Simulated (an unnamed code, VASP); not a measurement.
# AlSi53C54 (Al_Si): VASP beside the unnamed code

Wanted: the spread between two codes on one cell, functional and k mesh. Of the first pair: The structure shown is the start of the unnamed-code relaxation below; VASP solves that cell, so the two are compared at the walk's first step.

Program: the unnamed code. Level of theory: plane waves, with VASP 6.6.1 beside it; r2SCAN. Results are calculated unless marked as measured.

## (1) Set-up

The cell holds 108 atoms: 53 Si, 54 C and 1 Al. Cell: a = 9.236 Å, b = 9.236 Å, c = 15.108 Å, α = 90.0°, β = 90.0°, γ = 120.0°. It derives from SiC (SiC (P6_3mc)). Nearest the centre at fractional (0.667, 0.667, 0.500): Al108 at 0.05 Å, C106 at 1.84 Å, C103 at 1.85 Å, C82 at 1.91 Å, C88 at 1.92 Å, Si41 at 3.04 Å, Si5 at 3.06 Å, Si17 at 3.07 Å.

## (2) the unnamed code: relaxation, r2SCAN

The unnamed code runs on its PAW soft_1 files.

The two programs are compared at the cell with which this relaxation starts, whose forces are those of its first step.

input.yaml reads:

```yaml
crystal:
  lattice:
    - [3.07866498, 0.0, 0.0]
    - [-1.53933249, 2.66620208, 0.0]
    - [0.0, 0.0, 15.1078644]
  atoms:
    - { symbol: Si, position: [0.33333333, 0.66666667, 0.8329854] }
    - { symbol: Si, position: [0.66666667, 0.33333333, 0.3329854] }
    - { symbol: Si, position: [0.66666667, 0.33333333, 0.66650102] }
    - { symbol: Si, position: [0.33333333, 0.66666667, 0.16650102] }
    - { symbol: Si, position: [0.0, 0.0, 0.49972248] }
    - { symbol: Si, position: [0.0, 0.0, 0.99972248] }
    - { symbol: C, position: [0.0, 0.0, 0.87436694] }
    - { symbol: C, position: [0.0, 0.0, 0.37436694] }
    - { symbol: C, position: [0.33333333, 0.66666667, 0.70799668] }
    - { symbol: C, position: [0.66666667, 0.33333333, 0.20799668] }
    - { symbol: C, position: [0.66666667, 0.33333333, 0.54152848] }
    - { symbol: C, position: [0.33333333, 0.66666667, 0.04152848] }
  supercell: [3, 3, 1]
  defects: [{ substitution: { at: 100, symbol: Al } }]
basis:
  ecutwfc: 500
  xc_grid: 2
hamiltonian:
  xc: r2scan
  pseudopotentials: { kind: paw, paw: { folder: soft_1 } }
kpoints:
  mp_grid: { grid: [1, 1, 1], shift: [0.25, 0.25, 0.25] }
magnetization:
  spin_polarized: true
  initial_magnetization: 1
  spin_locking: { lock_magnetization: hard }
scf:
  occupations: { method: fixed }
  max_iter: 100
output:
  forces: true
  charged_corrections:
    epsilon: [7.09, 7.09, 7.35]
    static_epsilon: [10.43, 10.43, 10.95]
relax:
  f_tol: 0.02
  max_steps: 80
  random_displacement: { amplitude: 0.05, seed: 4908 }
checkpoint:
  write: "../q0_M1.relax.run"
  compress: false
  write_wavefunctions: true
  write_every: 100000
```

Command:

```
dft run input.yaml --threads 4 --pin off --max-ram 15073MiB --backend cpu --events-out ev --progress --plain --runs-dir out
```

Numbers of over 12 decimals in the logs are rounded to 6 here.

Log:

```text
Warning: This run holds its total moment fixed (magnetization.spin_locking.lock_magnetization: hard) and mixes its density by anderson or broyden (scf.mixing.algorithm, typed or taken by auto). Slabs with a fixed moment have converged under broyden above another state at the same moment, at the default mixing steps and at smaller ones, and under scf.lower_state_search: standard, light or off a state that such a mixer [...]
Engine: dft, aarch64-unknown-linux-gnu
Pseudopotentials: kind: paw
Pseudopotential: Si, paw, valence charge 4, recommended cutoff 500 eV (meta_gga), soft_1/Si.paw
Pseudopotential: C, paw, valence charge 4, recommended cutoff 500 eV (meta_gga), soft_1/C.paw
Pseudopotential: Al, paw, valence charge 3, recommended cutoff 500 eV (meta_gga), soft_1/Al.paw
Functional definition: r2SCAN
  parameter k0 = 0.174
  parameter k1 = 0.065
  parameter a1 = 4.9479
  exchange = r2scan_x(k0 = k0, k1 = k1, a1 = a1)
  correlation = r2scan_c
Crystal: 108 atoms, lattice volume = 1116.095 Å³
Basis set: ecut = 500 eV, 28399 PW (Γ), exchange–correlation on 144×144×240 points (8 copies of the dense FFT grid, shifted against one another)
Bands: 324, of which v1, the nominal top of the filled ones, is band 216 counted from 1 (215 counted from 0)
Symmetry: 1 space group operations
k-points: 1
Non-local potential: Si, projectors of the file, l = 0: 2, l = 1: 2, l = 2: 1
Non-local potential: C, projectors of the file, l = 0: 2, l = 1: 2, l = 2: 1
Non-local potential: Al, projectors of the file, l = 0: 2, l = 1: 2, l = 2: 1
PAW form: soft (Blöchl's): semilocal exchange-correlation on the pseudo side does not see the compensation charge
PAW frozen core: Si, regenerated for the run's functional (the file was generated under x = pbe(κ = 0.804, μ = 0.219515), c = pbe(β = 0.066725))
PAW frozen core: C, regenerated for the run's functional (the file was generated under x = pbe(κ = 0.804, μ = 0.219515), c = pbe(β = 0.066725))
PAW frozen core: Al, regenerated for the run's functional (the file was generated under x = pbe(κ = 0.804, μ = 0.219515), c = pbe(β = 0.066725))
PAW one-centre angular grid: Si, 302 points (default); XC on 160 Gauss nodes
PAW one-centre angular grid: C, 302 points (default); XC on 219 of its mesh's 2255 points in the sphere
PAW one-centre angular grid: Al, 302 points (default); XC on 160 Gauss nodes
Initial density: superposition of atomic densities (chi_scale 0.1, normalization cell, long waves kept (reshape's long-wave potential 0.18 eV rms))
Starting moments: Σ|m| = 1 μB on 108 of 108 sites
Initial wavefunctions: pseudopotential atomic-orbital guess
Functional: x = r2scan, c = r2scan; τ floored in thin density (d = 2e-4 eV/Å³)
SCF iter   1: F=—  HF=-48105.764409 eV  |F-HF|=—  |Δ(HF+E_count)|=         —  Δρ=7.25e-2 (↑7.25e-2 ↓7.17e-2)  dr2=2.95e2  dr2_τ=7.49e0  dr2_m=8.64e-3  M=1.000 μB ∫|m|=1.003 μB  β_m=1.20  ethr=3.10e-3  ⟨swp⟩=5.0  Hψ=2218  notcnv=0  defer=210
preconditioner: auto → Resta (q_TF=auto, 2.328 Å⁻¹)  ε∞=3.8  [insulator: Δε(μ)=0.088 eV  Ē_g=13.722 eV  n_scr=244 (ndim 8)  ℏωp=23.1 eV  f_vac=0.000  ε∞_Penn≈3.8]
spin=Collinear: Resta preconditioning applied to the charge; magnetization (m = ρ↑ − ρ↓) channel mixes plain (no charge-response kernel on spin).
SCF iter   2: F=—  HF=-48047.828051 eV  |F-HF|=—  |Δ(HF+E_count)|=    5.79e1  Δρ=4.19e-2 (↑4.19e-2 ↓4.17e-2)  dr2=9.51e1  dr2_τ=3.97e-1  dr2_m=8.10e-3  M=1.000 μB ∫|m|=1.187 μB  β_m=1.20  ethr=3.10e-3  ⟨swp⟩=3.0  Hψ=1110  notcnv=0  defer=211  κ⁻¹=1.0e0(r=1)
SCF iter   3: F=—  HF=-48030.253505 eV  |F-HF|=—  |Δ(HF+E_count)|=    1.76e1  Δρ=1.60e-2 (↑1.59e-2 ↓1.60e-2)  dr2=8.03e0  dr2_τ=3.65e-2  dr2_m=1.05e-2  M=1.000 μB ∫|m|=1.294 μB  β_m=1.20  ethr=3.10e-3  ⟨swp⟩=3.0  Hψ=891  notcnv=0  defer=210  κ⁻¹=6.0e-2(r=2)
SCF iter   4: F=—  HF=-48030.953527 eV  |F-HF|=—  |Δ(HF+E_count)|=   7.00e-1  Δρ=1.06e-2 (↑1.06e-2 ↓1.05e-2)  dr2=2.93e0  dr2_τ=1.54e-2  dr2_m=4.85e-4  M=1.000 μB ∫|m|=1.218 μB  β_m=1.20  ethr=1.86e-3  ⟨swp⟩=3.0  Hψ=911  notcnv=0  defer=213  κ⁻¹=4.3e-3(r=3)
SCF iter   5: F=—  HF=-48031.449397 eV  |F-HF|=—  |Δ(HF+E_count)|=   4.96e-1  Δρ=2.95e-3 (↑1.85e-3 ↓2.95e-3)  dr2=3.33e-1  dr2_τ=2.10e-3  dr2_m=1.26e-2  M=1.000 μB ∫|m|=1.175 μB  β_m=1.20  ethr=6.81e-4  ⟨swp⟩=3.0  Hψ=866  notcnv=0  defer=212  κ⁻¹=3.1e-4(r=4)
[...]
- { symbol: Si, position: [0.222928, 0.110378, 0.666382] }
    - { symbol: Si, position: [0.111032, 0.222474, 0.166438] }
    - { symbol: Si, position: [0.000259609, -0.000562118, 0.499929] }
    - { symbol: Si, position: [0.000604891, -0.000477529, 0.999612] }
    - { symbol: C, position: [0.0010382, -0.000959239, 0.874383] }
    - { symbol: C, position: [-0.000601217, 0.00118793, 0.374283] }
    - { symbol: C, position: [0.111617, 0.221632, 0.707932] }
    - { symbol: C, position: [0.221944, 0.111612, 0.207832] }
    - { symbol: C, position: [0.221741, 0.111668, 0.541597] }
    - { symbol: C, position: [0.111389, 0.221863, 0.041461] }
    - { symbol: Si, position: [0.111826, 0.554686, 0.832868] }
    - { symbol: Si, position: [0.221839, 0.445313, 0.332953] }
    - { symbol: Si, position: [0.222811, 0.444123, 0.666177] }
    - { symbol: Si, position: [0.110981, 0.555824, 0.166450] }
    - { symbol: Si, position: [-0.000465537, 0.333753, 0.499519] }
    - { symbol: Si, position: [0.000538152, 0.332774, 0.999636] }
    - { symbol: C, position: [0.00094419, 0.332285, 0.874309] }
    - { symbol: C, position: [-0.000789902, 0.334616, 0.374273] }
    - { symbol: C, position: [0.111468, 0.554861, 0.707985] }
    - { symbol: C, position: [0.221927, 0.444942, 0.207943] }
    - { symbol: C, position: [0.221770, 0.444790, 0.541400] }
    - { symbol: C, position: [0.111412, 0.555170, 0.041478] }
    - { symbol: Si, position: [0.112443, 0.888161, 0.833348] }
    - { symbol: Si, position: [0.221492, 0.778880, 0.332782] }
    - { symbol: Si, position: [0.222649, 0.777281, 0.666524] }
    - { symbol: Si, position: [0.111285, 0.889380, 0.166092] }
    - { symbol: Si, position: [-0.000950192, 0.667626, 0.499730] }
    - { symbol: Si, position: [0.000499203, 0.666022, 0.999596] }
    - { symbol: C, position: [0.000881834, 0.665515, 0.874406] }
    - { symbol: C, position: [-0.00100074, 0.668149, 0.374290] }
    - { symbol: C, position: [0.112575, 0.888793, 0.709145] }
    - { symbol: C, position: [0.221866, 0.778417, 0.207807] }
    - { symbol: C, position: [0.221512, 0.778411, 0.541669] }
    - { symbol: C, position: [0.111582, 0.888608, 0.041193] }
    - { symbol: Si, position: [0.444979, 0.220760, 0.833310] }
    - { symbol: Si, position: [0.555008, 0.112449, 0.332804] }
    - { symbol: Si, position: [0.555839, 0.110599, 0.666475] }
    - { symbol: Si, position: [0.444206, 0.222369, 0.166048] }
    - { symbol: Si, position: [0.332879, 0.000632561, 0.499549] }
    - { symbol: Si, position: [0.333997, -0.000520767, 0.999667] }
    - { symbol: C, position: [0.334350, -0.00117192, 0.874938] }
    - { symbol: C, position: [0.332632, 0.0011853, 0.374308] }
    - { symbol: C, position: [0.444542, 0.220833, 0.709108] }
    - { symbol: C, position: [0.555096, 0.111714, 0.207809] }
    - { symbol: C, position: [0.555049, 0.112095, 0.541644] }
    - { symbol: C, position: [0.444635, 0.221663, 0.041238] }
    - { symbol: Si, position: [0.445145, 0.554497, 0.832814] }
    - { symbol: Si, position: [0.555122, 0.446527, 0.332157] }
[...]
- { symbol: Si, position: [0.777547, 0.555881, 0.166238] }
    - { symbol: Si, position: [0.665314, 0.334162, 0.499841] }
    - { symbol: Si, position: [0.667172, 0.332759, 0.999591] }
[...]
- { symbol: C, position: [0.888394, 0.444964, 0.541415] }
    - { symbol: C, position: [0.778083, 0.555151, 0.041249] }
    - { symbol: Si, position: [0.778716, 0.888027, 0.832854] }
    - { symbol: Si, position: [0.887468, 0.778890, 0.332207] }
    - { symbol: Si, position: [0.890834, 0.777730, 0.666145] }
    - { symbol: Si, position: [0.777609, 0.889164, 0.166217] }
    - { symbol: Al, position: [0.667117, 0.665809, 0.498709] }
    - { symbol: Si, position: [0.667115, 0.666069, 0.999521] }
    - { symbol: C, position: [0.667585, 0.665614, 0.874263] }
    - { symbol: C, position: [0.665604, 0.668525, 0.368545] }
    - { symbol: C, position: [0.778545, 0.888454, 0.708065] }
    - { symbol: C, position: [0.889440, 0.778817, 0.206963] }
    - { symbol: C, position: [0.897892, 0.783605, 0.543631] }
    - { symbol: C, position: [0.778106, 0.888604, 0.041208] }
```

Run time: 10 min. Hardware: 4 threads of Arm Neoverse V1, shared host; peak memory 5.3 GiB.

## (3) VASP: single point, r2SCAN, start cell, pair 1

The same cell, functional and mesh now go to VASP, with its own data sets.

Lines of VASP's logs that name or quote its potential files are left out.

INCAR reads:

```
SYSTEM = AlSi53C54
PREC = Accurate
ENCUT = 580
EDIFF = 1E-06
NELM = 200
ISMEAR = 0
SIGMA = 0.01
LREAL = Auto
ALGO = Normal
METAGGA = R2SCAN
LASPH = .TRUE.
NBANDS = 291
ISPIN = 2
MAGMOM = 0 0 -0 0 0 0 0 0 -0 0 0 0 -0 0 -0 0 0 0 -0 0 -0 0 -0 0 -0 0 0 0 0 0 0 0 0 0 0 0 0 0 -0 0 0 0 0 0 0 0 0 0 -0 0 0 0 0 0.01 0 0.01 0 0.02 0 0 0.01 0.01 0 0.01 0 0 0.01 0.02 0 0.05 0.01 0.01 0 0.01 0 0.04 0 0 0.01 0.01 0.01 0.03 0 0 0.01 0.03 0.01 0.12 0 0.01 0.01 0.01 0 0.01 0 0 0.01 0.01 0 0.01 0 0 0.03 0.01 0.01 0.04 0.01 0.01
LORBIT = 11
LWAVE = .FALSE.
LCHARG = .FALSE.
ISIF = 2
ISYM = 0
NUPDOWN = 1
GGA_COMPAT = .FALSE.
LMIXTAU = .TRUE.
```

POSCAR reads:

```
AlSi53C54
1.0
    9.2359949282      0.0000000000      0.0000000000
   -4.6179974641      7.9986062370      0.0000000000
    0.0000000000      0.0000000000     15.1078644027
Si C Al
53 54 1
Direct
    0.1169397605      0.2260220026      0.8319188381
    0.2206074106      0.1097592473      0.3298055812
    0.2239591114      0.1161142295      0.6645727505
[... 1 atom line left out ...]
    0.9993703150      0.9964097495      0.4971085787
[... 2 atom lines left out ...]
    0.2190700573      0.4439460945      0.3302044463
    0.2171882917      0.4389549749      0.6657608072
[... 7 atom lines left out ...]
    0.0022378955      0.6721593539      0.5012716422
[... 8 atom lines left out ...]
    0.5497150417      0.4397742426      0.3334826727
    0.5613682429      0.4476713685      0.6677027097
[... 1 atom line left out ...]
    0.3351205444      0.3308946486      0.5021530375
[... 2 atom lines left out ...]
    0.5566879261      0.7834423666      0.3339228408
    0.5525940733      0.7746637122      0.6692391943
[... 1 atom line left out ...]
    0.3312380178      0.6653829233      0.4966077137
[... 2 atom lines left out ...]
    0.8849088222      0.1049886662      0.3326241132
    0.8848057076      0.1060184706      0.6681745832
[... 1 atom line left out ...]
    0.6678985283      0.9962508468      0.5015681765
[... 2 atom lines left out ...]
    0.8917481162      0.4437620624      0.3356300973
    0.8875579137      0.4475899793      0.6687434260
[... 1 atom line left out ...]
    0.6665866624      0.3290599539      0.5017848187
[... 2 atom lines left out ...]
    0.8886226272      0.7732737200      0.3310378533
    0.8915816073      0.7742445142      0.6663530153
[... 3 atom lines left out ...]
    0.0049787174      0.9999844973      0.3756553440
[... 2 atom lines left out ...]
    0.2278600957      0.1161844917      0.5419080938
[... 5 atom lines left out ...]
    0.2230706565      0.4451995628      0.5382558238
[... 2 atom lines left out ...]
    0.9995435428      0.6718360475      0.3742879767
    0.1089116278      0.8902614767      0.7107009114
[... 1 atom line left out ...]
    0.2200575248      0.7781106877      0.5385467319
[... 3 atom lines left out ...]
    0.4461562403      0.2227259284      0.7111724539
[... 1 atom line left out ...]
    0.5605487376      0.1140891266      0.5395591847
[... 2 atom lines left out ...]
    0.3380942810      0.3383893293      0.3757540344
    0.4489286701      0.5543972123      0.7069990645
    0.5496104097      0.4407434115      0.2070759915
    0.5504896076      0.4400674187      0.5399509674
[... 2 atom lines left out ...]
    0.3369931549      0.6641430823      0.3747065005
    0.4420424927      0.8878240520      0.7049423212
    0.5569169903      0.7734303723      0.2089890348
    0.5559866873      0.7829402791      0.5402038159
[... 2 atom lines left out ...]
    0.6702857554      0.9998397221      0.3719520410
[... 2 atom lines left out ...]
    0.8829860430      0.1066853368      0.5409168220
[... 2 atom lines left out ...]
    0.6617749046      0.3336003700      0.3755896167
    0.7752674382      0.5537712282      0.7049830285
[... 1 atom line left out ...]
    0.8890722991      0.4416271905      0.5387390159
[... 2 atom lines left out ...]
    0.6668832144      0.6643886250      0.3773353962
    0.7791827814      0.8888584823      0.7111902592
    0.8908733106      0.7744985584      0.2097375192
    0.8830070505      0.7764433973      0.5409888375
[... 1 atom line left out ...]
    0.6662332701      0.6710867920      0.5014150775
```

KPOINTS reads:

```
Points of the shifted mesh
1
Reciprocal
 0.2500000000  0.2500000000  0.2500000000 1
```

PAW data sets: Si, C and Al (PBE family, release 64).

Command:

```
export OMP_NUM_THREADS=3
mpirun -np 1 vasp_std
```

Log:

```text
[banner, memory and clock lines left out]
running    1 mpi-ranks, on    1 nodes
[...]
Offloading initialized ...    1 GPUs detected
[...]
|                                                                             |
|               ----> ADVICE to this user running VASP <----                  |
|                                                                             |
|     You enforced a specific xc type in the INCAR file but a different       |
|     [... a line on the potential file left out ...]
|     I HOPE YOU KNOW WHAT YOU ARE DOING!                                     |
|                                                                             |

 LDA part: xc-table for (None), standard interpolation
 POSCAR, INCAR and KPOINTS ok, starting setup
[...]
entering main loop
       N       E                     dE             d eps       ncg     rms          rms(c)
DAV:   1     0.122511624541E+04    0.12251E+04   -0.21708E+05  1164   0.151E+03
DAV:   2    -0.103576160015E+04   -0.22609E+04   -0.21356E+04  1418   0.257E+02
DAV:   3    -0.119740418672E+04   -0.16164E+03   -0.15979E+03  1432   0.638E+01
DAV:   4    -0.120111071675E+04   -0.37065E+01   -0.36895E+01  1408   0.105E+01
[...]
DAV:  18    -0.104001094460E+04    0.38814E-05   -0.17395E-05  1480   0.995E-03    0.161E-02
DAV:  19    -0.104001094333E+04    0.12741E-05   -0.22956E-05  1496   0.850E-03    0.438E-03
DAV:  20    -0.104001094295E+04    0.38492E-06   -0.32316E-06   912   0.313E-03
   1 F= -.10400109E+04 E0= -.10400109E+04  d E =-.422257E-07  mag=     0.9987
```

Parts of OUTCAR (step 3):

```text
  FREE ENERGIE OF THE ION-ELECTRON SYSTEM (eV)
  ---------------------------------------------------
  free  energy   TOTEN  =     -1040.0109429458 eV

  energy  without entropy=    -1040.0109429036  energy(sigma->0) =    -1040.01094292

 magnetization (x)
# of ion       s       p       d       tot
------------------------------------------
    1       -0.000  -0.000   0.000  -0.000
    2       -0.000   0.001   0.000   0.000
    3       -0.000  -0.001   0.000  -0.001
    4       -0.000   0.000   0.000  -0.000
    5       -0.001  -0.000   0.000  -0.001
    6       -0.000   0.000   0.000   0.000
    7       -0.000  -0.000   0.000  -0.000
    8       -0.000  -0.000   0.000  -0.001
    9       -0.000  -0.000   0.000  -0.000
   10       -0.000   0.000   0.000   0.000
   11       -0.000   0.000   0.000   0.000
   12       -0.000  -0.000   0.000  -0.000
   13       -0.000  -0.000   0.000  -0.000
[...]
--------------------------------------------------
tot          0.014   0.587   0.000   0.600
```

The run ends at a pressure of 0.99 GPa, with forces up to 3.9 eV/Å.

## (4) Comparison

Known differences besides the potentials themselves: VASP starts from the moments at which the unnamed code ended; VASP keeps PBE cores, the unnamed code makes them for the functional; fixed occupations in the unnamed code, narrow Gaussian smearing in VASP; the cutoff is 500 eV in the unnamed code and 580 eV in VASP (PREC = Accurate, projectors in real space). Total energies have different zeros and are not compared.

Forces on 9 of the 108 atoms, those with the largest forces and the largest differences (eV/Å; atoms numbered as in POSCAR):

```csv
atom,"unnamed code x, y, z","VASP x, y, z"
Si10,"0.262, -0.739, 1.794","0.260, -0.731, 1.782"
Si27,"-1.194, -1.216, -1.330","-1.185, -1.208, -1.321"
Si31,"-0.953, 1.396, -1.368","-0.950, 1.386, -1.360"
Si32,"1.342, -1.903, 0.217","1.338, -1.895, 0.216"
Si50,"-1.346, 0.390, 1.773","-1.331, 0.390, 1.764"
C85,"-1.768, 0.709, -1.178","-1.766, 0.710, -1.171"
C88,"-2.176, -0.174, 1.475","-2.171, -0.173, 1.467"
C103,"-0.286, 0.454, -3.874","-0.290, 0.455, -3.871"
C106,"3.234, 1.508, 1.316","3.235, 1.506, 1.316"
```

The forces differ by 4.3 meV/Å r.m.s., which is 0.5 % of the r.m.s. force of 0.943 eV/Å (both taken over all components). Moments aren't recorded for both runs of this pair, so they may hold unlike magnetic states.

## (5) the unnamed code: relaxation, r2SCAN

This run makes the geometry at which the two programs are then compared.

The structure compared here is the end of the unnamed-code relaxation.

This is the run of step 2 again, met here at its other cell.

(Part 1 of 2 ends here.)

[Lines on the potential files, build, host, timing and source positions are cut from VASP's logs without a mark.]

[Logs are printed without paths, hosts, clocks, repeated set-up lines and the standing remarks that a program may print on its own settings, such as how far it seeks lower states.]

[Hosts, paths, dates, database ids (printed as entryN), source tags and the programs' standing remarks are cut or masked in the printed files.]

[VASP runs that did not converge can be left out without a line of their own.]
